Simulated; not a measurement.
**Mo2C: ⁹⁷Mo nuclear quadrupole resonance**

Cell: an entry of the Crystallography Open Database (COD) whose atoms were relaxed with PBE, the cell held.

```cif
data_Mo2C
_symmetry_space_group_name_H-M 'Pbcn'
_symmetry_Int_Tables_number 60
_cell_length_a 4.7350
_cell_length_b 6.0250
_cell_length_c 5.2100
_cell_angle_alpha 90.000
_cell_angle_beta 90.000
_cell_angle_gamma 90.000
loop_
_atom_site_label
_atom_site_type_symbol
_atom_site_symmetry_multiplicity
_atom_site_Wyckoff_symbol
_atom_site_fract_x
_atom_site_fract_y
_atom_site_fract_z
Mo Mo 8 d 0.2456 0.1222 0.0795
C C 4 c 0.0000 0.3772 0.2500
```

One atom of each set is listed.

All values are calculated (DFT, PBE, plane waves and PAW (field gradients read without the response of the frozen cores, which leaves them typically 4 to 6 % off), scalar-relativistic, 420 eV cutoff, Γ-centred 6×5×6 k-points, Fermi–Dirac smearing 0.05 eV), not measured.

⁹⁷Mo: I = 5/2, Q = 255.0 mb (year-2017 value). Static lattice, zero field.

Q: The simulated lines lie at 7.60, 10.9 MHz. What are |C_Q|, η and |V_zz| at Mo?

A: For I = 5/2 and η = 0 the lines are 3|C_Q|/20 and twice that; η pulls their ratio below 2. Here |C_Q| = 38.4 MHz, η = 0.59 and |V_zz| = 6.22 × 10²¹ V/m². The calculation gives V_zz negative; the lines don't show the sign. The site has 3 C at 2.10–2.12 Å.

With no gap above 0.1 eV, as in a metal, the gradients can converge slowly in k. Without spin–orbit coupling (the program notes it for Mo) the gradients can shift by some per cent, and by up to a factor of two, as the program warns.

Time and hardware: the run behind this (12 atoms in its input) took 70 s of wall time on one thread of Intel Xeon 6975P-C (Granite Rapids), with a peak memory of 0.77 GiB. Launch command: `dft run input.yaml --threads 1 --pin off --max-ram 3072MiB --backend cpu --events-out ev --progress --plain --runs-dir out`. The host was shared with other jobs. The program was a development build.
